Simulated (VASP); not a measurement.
# Th: electric field gradients with PBEsol

Crystal: Th.

```
CELL_PARAMETERS angstrom
-2.08204 2.08204 2.08204
2.08204 -2.08204 2.08204
2.08204 2.08204 -2.08204
ATOMIC_POSITIONS crystal
Th 0.00000 0.00000 0.00000
```

This isn't the form of Th at room conditions, which is fcc.

The cell isn't the ideal one: functional pbesol, volume scaled by 1.04, PAW files.

- Program: VASP 6.6.1
- Task: electric field gradients
- Functional: PBEsol
- Potentials or basis: VASP PAW PBE potentials, release 64 (Th)
- Cutoff: 520 eV
- k mesh: 14 × 14 × 14
- Occupations: fermi-dirac, width 0.03 eV
- Spin: no spin polarisation
- Dipole correction: no
- Further INCAR settings: ALGO = Normal; EDIFF = 1e-08; NBANDS = 12

```yaml
Pressure: -7.5 GPa
Band_gap_on_the_k_mesh: none (metal or under the smearing width)
```

Levels at points of the mesh, in eV from the Fermi level:
| k point | band 2 | band 3 | band 4 | band 5 | band 6 | band 7 | band 8 | band 9 | band 10 | band 11 |
| --- | --- | --- | --- | --- | --- | --- | --- | --- | --- | --- |
| (0.00, 0.00, 0.00) | -16.73 | -16.73 | -16.73 | -4.58 | 1.19 | 1.19 | 1.19 | 1.23 | 1.23 | 1.23 |
| (0.50, 0.00, 0.00) | -18.42 | -17.28 | -16.76 | -2.65 | -0.67 | 1.22 | 1.49 | 1.95 | 2.56 | 2.59 |
| (0.50, 0.50, 0.50) | -17.89 | -17.89 | -17.89 | -2.44 | -2.44 | 1.50 | 1.86 | 1.86 | 1.86 | 3.05 |

Electric field gradients, principal values (V/Å²):
```csv
atom,Vxx,Vyy,Vzz
1 Th,0.000,0.000,0.001
```

It took 45 s on 1 thread of Intel(R) Xeon(R) Platinum 8259CL CPU @ 2.50GHz (Skylake/Cascade Lake), on a shared host, peak memory 0.2 GiB.

Caveat: the PAW data sets were made with another functional, which shifts forces and pressure a little; spin-orbit coupling is left out, which moves the levels of the heavy elements.
